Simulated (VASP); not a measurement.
TiSe2:

```
Se Ti
1.0
     3.53600    0.00000    0.00000
    -1.76800    3.06227    0.00000
     0.00000    0.00000    6.00400
Se Ti
2 1
Direct
  0.66667 0.33333 0.74480
  0.33333 0.66667 0.25520
  0.00000 0.00000 0.00000
```

```yaml
Program: VASP 6.6.1
Task: relaxation of cell and atoms
Functional: revPBE
Dispersion: D4
Potentials_or_basis: VASP PAW PBE potentials, release 64 (Se, Ti_sv)
Cutoff: 600 eV
k_mesh: 9 × 9 × 5
Occupations: fermi-dirac, width 0.05 eV
Spin: no spin polarisation
```

At the start: pressure -1.2 GPa; volume 21.67 Å³/atom.

Question: How do energy, volume and symmetry change on relaxing?

Answer: Over 8 steps the energy falls by 5.8 meV/atom and the volume is 20.69 Å³/atom (-4.5 %); space group P-3m1 (No. 164, to 0.05 Å).

The path:
| step | energy change (eV) | largest force (eV/Å) | pressure (GPa) | volume (Å³) |
| --- | --- | --- | --- | --- |
| 1 | 0.0000 | 0.1356 | -1.17 | 65.01 |
| 2 | -0.0074 | 0.2592 | 0.42 | 63.54 |
| 3 | -0.0074 | 0.2598 | 0.43 | 63.53 |
| 4 | -0.0121 | 0.0790 | -0.04 | 63.25 |
| 5 | -0.0123 | 0.0399 | -0.15 | 63.19 |
| 6 | -0.0143 | 0.0330 | -0.11 | 62.93 |
| 7 | -0.0172 | 0.0131 | 0.02 | 62.29 |
| 8 | -0.0174 | 0.0044 | 0.07 | 62.06 |

Final structure:
```xyz
3
Lattice="3.4931 0.0000 0.0000 -1.7465 3.0251 0.0000 0.0000 0.0000 5.8730" Properties=species:S:1:pos:R:3 pbc="T T T"
Se    1.7465    1.0084    4.3212
Se    0.0000    2.0167    1.5518
Ti    3.4931    0.0000    0.0000
```

Caveat: the PAW data sets were made with another functional, which shifts forces and pressure a little.

The revPBE+D4 cell relaxation behind this (3 atoms in its input) needed 2.6 min (wall time) on one MPI rank of Intel Xeon 6975P-C (Granite Rapids). Launch command: `mpirun -np 1 vasp_std > vasp.out`. The host was shared, so the time is rough.
